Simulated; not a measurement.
Slab: MoSe2, a slab with vacuum.

```
Mo Se
1.0
     3.32115    0.00000    0.00000
    -1.66058    2.87620    0.00000
     0.00000    0.00000   36.04450
Mo Se
4 8
Direct
  0.33333 0.66667 0.09444
  0.33333 0.66667 0.71746
  0.66667 0.33333 0.28254
  0.66667 0.33333 0.90556
  0.66667 0.33333 0.04854
  0.66667 0.33333 0.67162
  0.33333 0.66667 0.23664
  0.33333 0.66667 0.85967
  0.66667 0.33333 0.14033
  0.66667 0.33333 0.76336
  0.33333 0.66667 0.32838
  0.33333 0.66667 0.95146
```

Below is the output of the program for this cell. Logs are shortened: lines on timing, memory, paths and dates and some standing lists are left out, and cuts for length are marked.

```text
Warning: RAYON_NUM_THREADS=4 ignored (pool sized by the plan → 4); use --threads N
Engine: dft, aarch64-unknown-linux-gnu
Pseudopotentials: kind: paw
Pseudopotential: Mo, paw, valence charge 14, recommended cutoff 420 eV (normal), Mo.paw
Pseudopotential: Se, paw, valence charge 16, recommended cutoff 420 eV (normal), Se.paw
Functional definition: RPBE
  parameter kappa = 0.804
[... 340 lines left out ...]
  k-point 2: bands = ["-55.4387", "-55.4387", "-55.4385", "-55.4385", "-41.9109", "-41.9109", "-41.9109", "-41.9109", "-41.9108", "-41.9108", "-41.9106", "-41.9106", "-41.9097", "-41.9097", "-41.9096", "-41.9096", "-41.9094", "-41.9094", "-41.9092", "-41.9092", "-41.8698", "-41.8698", "-41.8697", "-41.8697", "-41.8697", "-41.8697", "-41.8696", "-41.8696", "-41.8694", "-41.8694", "-41.8692", "-41.8692", "-41.8688", "-41.8688", "-41.8687", "-41.8687", "-41.8527", "-41.8527", "-41.8527", "-41.8527", "-41.8506", "-41.8506", "-41.8505", "-41.8505", "-29.5439", "-29.5439", "-29.5436", "-29.5436", "-29.5208", "-29.5208", "-29.5206", "-29.5206", "-29.4513", "-29.4513", "-29.4511", "-29.4511", "-8.0147", "-8.0137", "-8.0128", "-8.0124", "-7.3015", "-7.3003", "-7.2991", "-7.2982", "0.7914", "0.8028", "0.8160", "0.8267", "2.0378", "2.0392", "2.0406", "2.0413", "2.4074", "2.4191", "2.4324", "2.4428", "3.4896", "3.4899", "3.4907", "3.4907", "3.8783", "3.8786", "3.8796", "3.8796", "4.2072", "4.2301", "4.2586", "4.2832", "4.8081", "4.8160", "4.8249", "4.8316", "7.2332", "7.2713", "7.3214", "7.3679", "7.7105", "7.7114", "7.7124", "7.7131", "7.7429", "7.7803", "7.8232", "7.8572", "8.8512", "8.8523", "8.8536", "8.8547", "10.8239", "11.1722", "11.1891"]
  k-point 11: bands = ["-55.4256", "-55.4256", "-55.4255", "-55.4255", "-41.9094", "-41.9094", "-41.9094", "-41.9094", "-41.9088", "-41.9088", "-41.9088", "-41.9088", "-41.9087", "-41.9087", "-41.9086", "-41.9086", "-41.9085", "-41.9085", "-41.9085", "-41.9085", "-41.8708", "-41.8708", "-41.8708", "-41.8708", "-41.8701", "-41.8701", "-41.8701", "-41.8701", "-41.8695", "-41.8695", "-41.8695", "-41.8695", "-41.8691", "-41.8691", "-41.8690", "-41.8690", "-41.8516", "-41.8516", "-41.8515", "-41.8515", "-41.8493", "-41.8493", "-41.8493", "-41.8493", "-29.5946", "-29.5946", "-29.5943", "-29.5943", "-29.5666", "-29.5666", "-29.5664", "-29.5664", "-29.5101", "-29.5101", "-29.5099", "-29.5099", "-6.7286", "-6.7286", "-6.7278", "-6.7278", "-6.5944", "-6.5944", "-6.5939", "-6.5939", "0.5834", "0.5845", "0.5856", "0.5860", "1.0604", "1.0604", "1.0611", "1.0611", "1.5997", "1.6013", "1.6029", "1.6039", "2.0673", "2.0673", "2.0684", "2.0684", "2.5950", "2.5950", "2.5954", "2.5954", "3.3690", "3.3690", "3.3694", "3.3694", "5.4399", "5.4416", "5.4434", "5.4446", "6.8162", "6.8162", "6.8169", "6.8169", "8.0252", "8.0392", "8.0564", "8.0710", "8.3928", "8.3928", "8.3933", "8.3933", "9.6350", "9.6350", "9.6360", "9.6360", "11.8248", "11.8898", "11.9728"]
--- Relaxed structure (12 steps of the walk, 12 accepted, 2 SCFs on fresh bases) ---
  F+E_penalty+E_count = -63661.24109985 eV   max|allowed force component| = 5.677e-3 eV/Å   (the final SCF, on the basis selected at the relaxed cell)
  cell:  # Å, volume = 394.3262 Å³
    - [3.3500565915837743, -2.7263905891452315e-32, 5.717887690739507e-17]
    - [-1.6750282957918872, 2.9012341124270584, -2.858943845369753e-17]
    - [6.205631255997882e-16, 8.430134089624413e-32, 40.57146239929713]
  atoms:
    - { symbol: Mo, position: [0.33333333333333337, 0.6666666666666666, 0.10693962408620585] }
    - { symbol: Mo, position: [0.33333333333333326, 0.6666666666666666, 0.6788228566283253] }
    - { symbol: Mo, position: [0.6666666666666665, 0.3333333333333333, 0.32117714337167486] }
    - { symbol: Mo, position: [0.6666666666666665, 0.3333333333333333, 0.8930603759137938] }
    - { symbol: Se, position: [0.6666666666666665, 0.3333333333333333, 0.06577553092152146] }
    - { symbol: Se, position: [0.6666666666666665, 0.3333333333333333, 0.6376551511544882] }
    - { symbol: Se, position: [0.33333333333333337, 0.6666666666666666, 0.2800096568187837] }
    - { symbol: Se, position: [0.3333333333333333, 0.6666666666666666, 0.8518982783867601] }
    - { symbol: Se, position: [0.6666666666666665, 0.3333333333333333, 0.14810172161324003] }
    - { symbol: Se, position: [0.6666666666666665, 0.3333333333333333, 0.7199903431812162] }
    - { symbol: Se, position: [0.33333333333333337, 0.6666666666666666, 0.36234484884551166] }
    - { symbol: Se, position: [0.3333333333333333, 0.6666666666666666, 0.9342244690784788] }
```

**Question.** Write the input and the command behind it.

**Answer.** Relaxation of cell and atoms with RPBE, no spin polarisation. The files as run (others can give the same):

input.yaml
```yaml
crystal:
  lattice:
    - [3.3211509288, 0.0, 0.0]
    - [-1.6605754644, 2.8762010742, 0.0]
    - [0.0, 0.0, 36.0444960177]
  atoms:
    - { symbol: Mo, position: [0.3333333333, 0.6666666667, 0.09443561] }
    - { symbol: Mo, position: [0.3333333333, 0.6666666667, 0.71745769] }
    - { symbol: Mo, position: [0.6666666667, 0.3333333333, 0.28254231] }
    - { symbol: Mo, position: [0.6666666667, 0.3333333333, 0.90556439] }
    - { symbol: Se, position: [0.6666666667, 0.3333333333, 0.04853547] }
    - { symbol: Se, position: [0.6666666667, 0.3333333333, 0.67161691] }
    - { symbol: Se, position: [0.3333333333, 0.6666666667, 0.2366364] }
    - { symbol: Se, position: [0.3333333333, 0.6666666667, 0.85966561] }
    - { symbol: Se, position: [0.6666666667, 0.3333333333, 0.14033439] }
    - { symbol: Se, position: [0.6666666667, 0.3333333333, 0.7633636] }
    - { symbol: Se, position: [0.3333333333, 0.6666666667, 0.32838309] }
    - { symbol: Se, position: [0.3333333333, 0.6666666667, 0.95146453] }
hamiltonian:
  xc: rpbe
  pseudopotentials: { kind: paw }
kpoints:
  mp_grid: { grid: [9, 9, 1] }
scf:
  occupations: { method: fermi_dirac, width: 0.05 }
output:
  forces: true
  stress: true
  eigenvalues: true
relax:
  f_tol: 0.01
  max_steps: 40
  cell: { stress_tol: 0.05 }
```

Potentials or basis: built-in PAW.
The run is started by
```sh
$ dft run input.yaml --threads 4 --pin off --max-ram 11264MiB --backend cpu --events-out ev --progress --plain --runs-dir out
```

Caveat: odd divisions of the mesh miss points on the zone boundary, where band edges often lie, so the gap on the mesh can be too wide; the plane-wave basis is chosen anew once the cell has moved, so the energies of steps on either side of that aren't comparable; the PAW data sets come from PBE, with cores solved anew for the run's functional, which leaves a small shift of forces and pressure; without dispersion, layers of such crystals drift apart on relaxing, which shifts levels and gaps; volumes and pressures include the vacuum.

The RPBE cell relaxation behind this (12 atoms in its input) took 3.1 min of wall time on 4 threads of Arm Neoverse V2, with a peak memory of 1.4 GiB. The host was shared with other jobs. The program was a development build.
